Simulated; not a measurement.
A plane-wave DFT run (scalar-relativistic PAW potentials unless the input names others): input and command.

```yaml
crystal:
  lattice:
    - [-3.9176796871, 3.9176796871, 3.9176796871]
    - [3.9176796871, -3.9176796871, 3.9176796871]
    - [3.9176796871, 3.9176796871, -3.9176796871]
  atoms:
    - { symbol: Tl, position: [0.0, 0.5, 0.5] }
    - { symbol: Tl, position: [0.5, 0.0, 0.5] }
    - { symbol: Tl, position: [0.5, 0.5, 0.0] }
    - { symbol: Tl, position: [0.0, 0.0, 0.0] }
    - { symbol: Cl, position: [0.4955788861, 0.5, 0.5] }
    - { symbol: Cl, position: [0.0, 0.0, 0.5] }
    - { symbol: Cl, position: [0.0, 0.5, 0.0] }
    - { symbol: Cl, position: [0.5, 0.0, 0.0] }
basis:
  ecutwfc: "25.7 Ry"
kpoints:
  mp_grid: { grid: [6, 6, 6] }
hamiltonian:
  xc: pbe
  dispersion: d3bj
scf:
  occupations: { method: gaussian, width: 0.001 }
output:
  forces: true
  eigenvalues: true
  stress: true
```

```bash
dft run input.yaml --threads 1 --pin off --max-ram 2560MiB --backend cpu --events-out ev --progress --plain --runs-dir out
```

Abridged log:
```
Warning: basis.ecutwfc = 349.66631326 eV is below the records' recommended 420 eV, and the density's cutoff is lower with it unless basis.ecutrho_ratio is high enough to keep the records' density cutoff: compare with a run at a higher cutoff
Pseudopotentials: kind: paw
Pseudopotential: Tl, paw, valence charge 13, recommended cutoff 420 eV (normal)
Pseudopotential: Cl, paw, valence charge 7, recommended cutoff 420 eV (normal)
Functional definition: PBE
Crystal: 8 atoms, lattice volume = 240.518 Å³
Basis set: ecut = 349.66631326 eV, 3559 PW (Γ), exchange–correlation on 90×90×90 points (8 copies of the dense FFT grid, shifted against one another)
Bands: 48, of which v1, the nominal top of the filled ones, is band 40 counted from 1 (39 counted from 0)
Symmetry: 6 space group operations
Space group: R3m (ITA 160), of the structure as read, at distance tolerance 6.2e-5 Å
k-points: 32 of 216 (time reversal used)
Initial density: superposition of atomic densities (neutral atoms: chi_scale 0, normalization atom), corrected by the library's trained network
Initial wavefunctions: pseudopotential atomic-orbital guess
Functional: x = pbe(κ = 0.804, μ = 0.21951497), c = pbe(β = 0.06672455)
SCF iter   1: F=—  HF=-50104.570683 eV  |F-HF|=—  |Δ(HF+E_count)|=         —  Δρ=6.18e-4  dr2=1.66e-3  ethr=1.77e-3  ⟨swp⟩=6.4  Hψ=5261  notcnv=0
SCF iter   2: F=—  HF=-50104.565561 eV  |F-HF|=—  |Δ(HF+E_count)|=   5.12e-3  Δρ=2.47e-4  dr2=1.46e-4  ethr=2.08e-6  ⟨swp⟩=2.8  Hψ=3468  notcnv=0  defer=67
SCF iter   3: F=—  HF=-50104.565658 eV  |F-HF|=—  |Δ(HF+E_count)|=   9.69e-5  Δρ=8.69e-5  dr2=1.18e-5  ethr=1.82e-7  ⟨swp⟩=2.7  Hψ=2293  notcnv=0  defer=67
SCF iter   4: F=—  HF=-50104.565795 eV  |F-HF|=—  |Δ(HF+E_count)|=   1.37e-4  Δρ=1.99e-5  dr2=1.05e-6  ethr=1.47e-8  ⟨swp⟩=2.0  Hψ=2170  notcnv=0  defer=67
SCF iter   5: F=-50104.565797 eV  HF=-50104.565796 eV  |F-HF|=5.75e-8  |Δ(HF+E_count)|=   1.41e-6  Δρ=5.11e-6  dr2=5.19e-8  ethr=1.31e-9  ⟨swp⟩=2.8  Hψ=2810  notcnv=0  defer=67
SCF iter   6: F=-50104.565797 eV  HF=-50104.565797 eV  |F-HF|=3.06e-9  |Δ(HF+E_count)|=   6.84e-8  Δρ=1.06e-6  dr2=2.13e-9  ethr=6.49e-11  ⟨swp⟩=5.9  Hψ=5770  notcnv=0
WARN: dispersion: an atom stands within reach of a switch of its C6 between two reference coordination numbers of its element: through that C6 alone, e_disp changes by 0.025 eV or more while the distances to its neighbours run over a stretch of 0.05 Å that contains this geometry (sites counted from 0 in the run's list of atoms or, in a supercell that it derives, in that cell's: here a list of 8) — site 0 (Tl): coordination number 2.212 (about 1.84 to 2.58 with every neighbour 0.05 Å farther or nearer), switch near 2.436 between the references 1.930 (weight 0.86) and 2.942 (weight 0.14), e_disp ...
SCF 1 converged in 6 iterations: F = -50104.565797 eV  dr2 = 2.13e-9
SCF converged after 6 iterations
Free energy (F): -50104.565797 eV
Harris-Foulkes:  -50104.565797 eV  (|F-HF|=3.06e-9)
Internal energy: -50104.565797 eV  (E = F + TS)
E sigma→0 (E₀):  -50104.565797 eV
Fermi energy:    5.474055 eV
  E_disp       = -2.140975  (pairwise vdW)
--- Forces (eV/Å), atoms counted from 1 ---
  atom   1  Tl     0.00445540    -0.00445540    -0.00445540
  atom   2  Tl     0.00135891    -0.00135891     0.00166723
  atom   3  Tl     0.00135891     0.00166723    -0.00135891
  atom   4  Tl    -0.00166723    -0.00135891    -0.00135891
  atom   5  Cl    -0.01274638     0.01274638     0.01274638
  atom   6  Cl     0.00086514    -0.00086514    -0.00551258
  atom   7  Cl     0.00086514    -0.00551258    -0.00086514
  atom   8  Cl     0.00551258    -0.00086514    -0.00086514
--- Stress (GPa, compression-positive) ---
       -0.012246      -0.000345      -0.000345
       -0.000345      -0.012246       0.000345
       -0.000345       0.000345      -0.012246
  P = ⅓ Tr σ = -0.0122 GPa (-0.122 kbar)
```

Apart from outputs and empty bands, the input differs from a reference run on usual settings in basis.ecutwfc: 420 → "25.7 Ry"; scf.occupations.width: 0.05 → 0.001. The reference, at the same geometry (not necessarily relaxed), gave pressure -0.01 GPa, largest force 0.022 eV/Å, gap on the mesh 2.23 eV. This run converged in 6 SCF iterations (reference: 6) with an energy at zero smearing 1.43 meV/atom above the reference's, pressure -0.01 GPa, largest force 0.022 eV/Å, gap on the mesh 2.23 eV. Its cutoff is looser than usual, and the result moved.

The run took 20 s on 1 thread of Arm Neoverse V1, on a shared host, peak memory 0.47 GiB.